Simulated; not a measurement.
The calculation used DFT PBE, scalar-relativistic, plane waves, PAW, and for the lanthanide a 4f-in-core norm-conserving potential. All cells share a 660 eV cutoff and Γ-centred k meshes spaced at most about 0.3 Å⁻¹ (about 0.25 or finer for metals, 2π included). No spin polarisation.

Temperature and zero-point effects are left out.

Problem. Order these relaxed structures of NdS2 by energy, lowest first, with the energy over the lowest of them.
A.

```xyz
6
Lattice="3.9759 0.0000 0.0000 0.0000 3.9759 0.0000 0.0000 0.0000 8.2296" Properties=species:S:1:pos:R:3 pbc="T T T"
Nd    0.0000    1.9879    2.2523
Nd    1.9879    0.0000    5.9773
S     0.0000    0.0000    0.0000
S     1.9879    1.9879    0.0000
S     0.0000    1.9879    5.2114
S     1.9879    0.0000    3.0182
```

B.

```xyz
3
Lattice="4.5172 0.0000 0.0000 -2.2586 3.9120 0.0000 0.0000 0.0000 3.5828" Properties=species:S:1:pos:R:3 pbc="T T T"
Nd    0.0000    0.0000    0.0000
S     0.0000    2.6080    1.7914
S     2.2586    1.3040    1.7914
```

C.

```xyz
3
Lattice="0.0000 3.3719 3.3719 3.3719 0.0000 3.3719 3.3719 3.3719 0.0000" Properties=species:S:1:pos:R:3 pbc="T T T"
Nd    0.0000    0.0000    0.0000
S     5.0578    5.0578    5.0578
S     1.6859    1.6859    1.6859
```

Solution. A (0 meV/atom), C (261 meV/atom), B (632 meV/atom). Forms: A P4/nmm; C fluorite type, Fm-3m; B P6/mmm. Counting S atoms around Nd (those within 1.25 times the shortest such distance or 1.15 times the sum of covalent radii, 1.27 where that leaves under three): A has Nd 9; C has Nd 8; B has Nd 12. Origin: A, reached from a cell as deposited in COD; B and C, invented. The lowest form computed isn't among them: it has space group P2_1/c (No. 14), 22.2 Å³/atom, is reached from a Materials Project cell and lies 74 meV/atom below the best shown.

In Fm-3m, P6/mmm an odd number of valence electrons (the lanthanide is held trivalent, its 4f shell in the core) allows no gap without spin; another valence of the lanthanide, a larger cell or a magnetic state could open one. Cells relaxed within their symmetry can be saddle points. Some structure types and database cells were kept out of the candidates from the start, so a known form may be missing.

The lanthanide is trivalent by construction, without f bands, f moments or other valences.
